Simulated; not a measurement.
Wanted: the native input for a run.

| Quantity | Value |
| --- | --- |
| Task | band structure |
| Functional | r2SCAN |
| Potentials or basis | built-in PAW |
| Cutoff | 500 eV (not typed: the program's choice for these potentials) |
| k mesh | 7 × 7 × 7 |
| Occupations | fermi-dirac, width 0.05 eV |
| Spin | collinear spin, ferromagnetic start |
| Starting moments | [0.0, 3.0, 0.0, 0.0, 0.0] μB |
| Path | [["G", "X", "M", "G", "R", "X"], ["M", "R"]] |
| Points for each segment of the path | 14 |

Crystal: SrFeO3.

```
Sr Fe O
1.0
     3.82881    0.00000    0.00000
     0.00000    3.82881    0.00000
     0.00000    0.00000    3.82881
Sr Fe O
1 1 3
Direct
  0.00000 0.00000 0.00000
  0.50000 0.50000 0.50000
  0.50000 0.50000 0.00000
  0.50000 0.00000 0.50000
  0.00000 0.50000 0.50000
```

The cell is a database's computed one.

The input as run:

input.yaml

```yaml
crystal:
  lattice:
    - [3.8288137933, 0.0, 0.0]
    - [0.0, 3.8288137933, 0.0]
    - [0.0, 0.0, 3.8288137933]
  atoms:
    - { symbol: Sr, position: [0.0, 0.0, 0.0] }
    - { symbol: Fe, position: [0.5, 0.5, 0.5], spin: 3.0 }
    - { symbol: O, position: [0.5, 0.5, 0.0] }
    - { symbol: O, position: [0.5, 0.0, 0.5] }
    - { symbol: O, position: [0.0, 0.5, 0.5] }
hamiltonian:
  xc: r2scan
  pseudopotentials: { kind: paw }
magnetization:
  spin_polarized: true
kpoints:
  mp_grid: { grid: [7, 7, 7] }
  band_path:
    path:
      - [[0.0, 0.0, 0.0], [0.0, 0.5, 0.0], [0.5, 0.5, 0.0], [0.0, 0.0, 0.0], [0.5, 0.5, 0.5], [0.0, 0.5, 0.0]]
      - [[0.5, 0.5, 0.0], [0.5, 0.5, 0.5]]
    npoints: 14
scf:
  occupations: { method: fermi_dirac, width: 0.05 }
  n_extra_bands: 12
output:
  forces: true
  stress: true
  eigenvalues: true
  fatbands: true
  write_density: true
  write_potential: true
  elf: true
  volumetric_format: npy
```

Potentials or basis: built-in PAW.

Run with:

```bash
$ dft run input.yaml --threads 2 --pin off --max-ram 5632MiB --backend cpu --events-out ev --progress --plain --runs-dir out
```

It gave:

```json
{"Pressure": "-0.2 GPa", "Band gap on the k mesh": "none (metal or under the smearing width)", "Net moment": "3.90 μB per cell", "Absolute moment": "4.02 μB per cell", "Site moments": "Sr +0.00; Fe +3.18; O +0.14 μB"}
```

Caveat: the magnetic or orbital state may not be the lowest; a cell with one magnetic atom can't hold antiferromagnetic order, which such compounds often take; semilocal functionals often make such compounds metallic where correlation or magnetic order opens a gap, which also shifts bond lengths; the PAW data sets come from PBE, with cores solved anew for the run's functional, which leaves a small shift of forces and pressure.

It took 19 s on 2 threads of Intel(R) Xeon(R) Processor @ 2.70GHz, on a shared host, peak memory 0.56 GiB.
